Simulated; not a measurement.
Crystal: CrSBr.

```
Br Cr S
1.0
     3.54046    0.00000    0.00000
     0.00000    4.75547    0.00000
     0.00000    0.00000    8.39404
Br Cr S
2 2 2
Direct
  0.50000 0.50000 0.33404
  0.00000 0.00000 0.66596
  0.00000 0.50000 0.12126
  0.50000 0.00000 0.87874
  0.00000 0.00000 0.07050
  0.50000 0.50000 0.92950
```

The cell is a database's computed one.

Program: an electronic-structure code. Alike in all runs: task projected density of states; level PBEsol+U; potentials or basis built-in PAW; spin collinear, ferromagnetic start; cell as given; k mesh 8 × 6 × 3; cutoff (eV) 420; smearing fermi-dirac 0.05 eV.

Question: Order these runs on this cell by their band gap on the k mesh, lowest first.
A. U Cr d U = 8 eV
B. U Cr d U = 6 eV
C. U Cr d U = 3 eV

Answer: A (metal), B (0.22 eV), C (0.55 eV).

Caveats: the magnetic or orbital state may not be the lowest; only a ferromagnetic start was run, and an antiferromagnetic order may lie lower in energy; the density of states is complete only up to the lowest level of the last band computed; odd divisions of the mesh miss points on the zone boundary, where band edges often lie, so the gap on the mesh can be too wide (some runs).

A k mesh can miss the band edges.

Cost: 3 timed runs behind this (inputs of 6 atoms) took 52 s to 3.5 min of wall time each, on 2 threads of Arm Neoverse V2. Launch command: `dft run input.yaml --threads 2 --pin off --max-ram 5632MiB --backend cpu --events-out ev --progress --plain --runs-dir out`. The hosts were shared, and the program was a development build.
